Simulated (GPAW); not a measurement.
Runs of GPAW 26.7.0 on ScF3. It takes space group Pm-3m (No. 221, cubic). Conventional cell: a = 4.012 Å, b = 4.012 Å, c = 4.012 Å, α = 90.00°, β = 90.00°, γ = 90.00°. Sc (site symmetry m-3m) has 6 F at 2.01 Å as nearest neighbours. F (site symmetry 4/mmm) has 2 Sc at 2.01 Å as nearest neighbours. 

```tsv
task	level	potentials or basis	U	k mesh	cutoff (eV)	smearing	data set	kernel	response ecut	response k mesh	response bands	gap on the mesh (eV)	pressure (GPa)	V0 of scaled cells (Å³/atom)	B0 (GPa)
equation of state	LDA	JTH PAW 2.0, LDA, pw	-	6 × 6 × 6	800	fermi-dirac 0.05 eV	F jth, Sc jth	-	-	-	-	-	-	15.73	106
eps q	r2SCAN+U	GPAW PAW data sets (gpaw-data 1.2.1), pw	Sc d U = 8 eV	6 × 6 × 6	650	fermi-dirac 0.001 eV	-	RPA	50 eV	7 × 7 × 7	56	8.39	-	-	-
equation of state	BLYP	PAW data sets generated in the run's folder for this functional, pw	-	6 × 6 × 6	800	fermi-dirac 0.05 eV	-	-	-	-	-	-	-	16.91	(b)
band structure	PBEsol+U	PAW data sets generated in the run's folder for this functional, pw	Sc d U = 4 eV	7 × 7 × 7	800	fermi-dirac 0.05 eV	-	-	-	-	-	7.60	3.5	-	-
band structure	PBEsol	PAW data sets generated in the run's folder for this functional, pw	-	7 × 7 × 7	800	fermi-dirac 0.05 eV	-	-	-	-	-	6.30	(a)	-	-
```

Alike in all rows: no spin polarisation; cell as given.

Problem. Fill in the values left out.

Solution. (a) -0.5; (b) 88.

Caveats: the program truncates these outside data sets (some runs); response on these states lacks terms of the Hamiltonian (some runs); the PAW data sets were made with another functional, which shifts forces and pressure a little (some runs); an odd mesh through Γ misses points on the zone boundary, where band edges often lie (some runs).

Not every run made on this cell is shown here.

Run times: 5 timed runs behind this (inputs of 4 atoms) took 3 to 4.1 min of wall time each (median 3.4 min), on one thread of various AMD EPYC, Arm Neoverse and Intel Xeon processors. For example: LDA equation of state, 3 min; PBEsol band structure, 3 min; PBEsol+U band structure, 3.4 min; BLYP equation of state, 4.1 min. Each time covers all that its run computed. The hosts were shared with other jobs.
